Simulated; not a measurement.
**NaNiO2**

Method: PBE+U (U_eff = 6.2 eV on Ni 3d), scalar-relativistic; collinear spin; PAW, 420 eV, 12×12×6 k-mesh, Gaussian smearing of 0.05 eV; PAW files: the program's generated set soft_2.

```
Na Ni O
1.0
     2.71983   -1.45975   -0.00900
     2.71983    1.45975   -0.00900
    -2.01558    0.00000    5.29525
Na Ni O
1 1 2
Direct
  0.50000 0.50000 0.50000
  0.00000 0.00000 0.00000
  0.28580 0.28580 0.80148
  0.71420 0.71420 0.19852
```

The chain of runs began from a cell as deposited in COD, expanded in volume.

Magnetic state: ferromagnetic, site spin moments Ni 1.25; O -0.14 μB.

The cell is relaxed to zero pressure at this level.

The cell has space group C2/m (read at 0.01 Å). In it the stress is 0.01, -0.06, -0.01, 0.00, -0.07, 0.00 GPa, so the shape isn't fully relaxed, and the largest force component 0.007 eV/Å. Each change below starts from this cell, without further relaxation. Stress is in GPa, positive in compression, in the order xx, yy, zz, yz, xz, xy; energies are counted from the cell above and are free energies with the smearing's entropy, which match forces and stress in a metal.

Question: One atom was moved along a Cartesian axis, and these forces appeared. Which atom, and about how far?
```
atom  Fx (eV/Å)     Fy      Fz
 Na1      0.019  0.000  -0.010
 Ni2     -0.785  0.000  -0.513
  O3      0.406  0.000   0.217
  O4      0.360  0.000   0.306
```

Answer: Atom 2 (Ni) is moved by 0.08 Å along x; the energy changes by 31.4 meV per cell.

Question: What stress follows from an engineering strain of 1 % in xz, atoms carried along?

Answer: -0.18, -0.07, -0.11, 0.00, -0.70, 0.00 GPa; the energy changes by 1.0 meV per cell.
| atom | Fx (eV/Å) | Fy | Fz |
| --- | --- | --- | --- |
| Na1 | 0.000 | 0.000 | 0.000 |
| Ni2 | 0.000 | 0.000 | 0.000 |
| O3 | 0.030 | 0.000 | 0.025 |
| O4 | -0.030 | 0.000 | -0.025 |
The change of the stress over the strain gives a clamped-atom stiffness of about 63 GPa for this component.

Question: All atoms and the cell are disturbed at random:
```xyz
4
Lattice="2.7580 -1.4949 -0.0272 2.7393 1.4600 -0.0158 -2.0611 0.0336 5.3397" Properties=species:S:1:pos:R:3 pbc="T T T"
Na    1.6888   -0.0472    2.6790
Ni    0.0245    0.0690   -0.0570
O    -0.1203    0.0761    4.3373
O     3.5613   -0.0999    0.9857
```
Give the energy change, the stress and the forces.

Answer: 165.8 meV per cell; stress -1.72, 0.59, 0.88, 1.87, 0.92, 0.85 GPa.
| atom | Fx (eV/Å) | Fy | Fz |
| --- | --- | --- | --- |
| Na1 | 0.035 | 0.076 | -0.254 |
| Ni2 | 0.024 | -1.205 | 0.991 |
| O3 | -0.047 | 0.133 | -1.060 |
| O4 | -0.013 | 0.995 | 0.323 |

Open d and f shells can converge to several self-consistent states; this is the one that the run reached. Site moments are of spin, integrated over atomic spheres. The relaxed cell is 5 % larger in volume than the cell of this structure in the Crystallography Open Database (9.98 Å³/atom, 1954).

Time and hardware: 4 timed runs behind this (inputs of 4 atoms) needed 12 to 34 s of wall time each, on 4 threads of Intel Xeon Platinum 8488C (Sapphire Rapids). Launch command: `dft run input.yaml --threads 4 --pin off --max-ram 7168MiB --backend cpu --events-out ev --progress --plain --runs-dir out`. The hosts were shared, and the program was a development build.
